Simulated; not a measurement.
GeF4 (started from an entry of an open crystallographic database), relaxed with r2SCAN+rVV10: 5 runs, each a calculation of independent-particle optics. It is cubic, I-43m (No. 217); a = 5.270 Å in the conventional setting, 14.63 Å³ an atom. Ge has 4 F at 1.69 Å; F has 1 Ge at 1.69 Å. No spin polarisation and no zero-point or thermal motion.

```yaml
crystal:
  lattice:
    - [-2.63489, 2.63489, 2.63489]
    - [2.63489, -2.63489, 2.63489]
    - [2.63489, 2.63489, -2.63489]
  atoms:
    - { symbol: Ge, position: [0.00000, 0.00000, 0.00000] }
    - { symbol: F, position: [0.37052, 0.37052, 0.37052] }
    - { symbol: F, position: [0.62948, 0.00000, 0.00000] }
    - { symbol: F, position: [0.00000, 0.00000, 0.62948] }
    - { symbol: F, position: [0.00000, 0.62948, 0.00000] }
```

On meshes this coarse, single peaks can be features of the mesh. No local fields, no excitons; the zone sum runs over the cells of the mesh, and ε∞ includes the bands left out of the spectrum. Up to four peaks are listed, those above 15 % of the tallest and inside the complete range; the four can differ from row to row. Rows marked drawn have settings drawn at random (some not listed).

```tsv
functional	k mesh	broadening (eV)	scissors (eV)	range (eV)	settings	direct gap on the mesh before scissors (eV)	ε∞ xx	ε∞ yy	ε∞ zz	complete up to (eV)	tallest peaks of mean ε₂ (eV)
PBE	6×6×6	0.1	0.00	0–21	chosen	5.90	2.15	2.15	2.15	21.0	7.80 10.30 13.15 15.40
r2SCAN	6×6×6	0.1	0.00	0–21	chosen	6.74	2.02	2.02	2.02	21.0	8.75 14.15 16.25 17.00
PBE	6×6×6	0.1	2.36 (to HSE06)	0–21	chosen	5.90	1.98	1.98	1.98	21.0	10.15 12.65 15.50 17.75
PBEsol	4×4×4	0.25	1.00	2–30	drawn	5.82	2.09	2.09	2.09	30.0	8.65 11.85 14.00 17.10
LDA	6×6×6	0.4	0.00	2–10	drawn	5.66	2.21	2.21	2.21	10.0	7.60
```

The fundamental gap is indirect (5.51 eV with PBE on 6×6×6); the table holds the direct one.

The runs are scalar-relativistic, without spin-orbit coupling.

Time and hardware: 5 timed runs behind this (inputs of 5 atoms) took 7.8 to 18 s of wall time each (median 10 s), on 2 threads of AMD EPYC 7R13 (Zen 3). Launch command: `dft run input.yaml --threads 2 --pin off --max-ram 20275MiB --backend cpu --events-out ev --progress --plain --runs-dir out`. The hosts were shared, so the times are rough. The program was a development build.
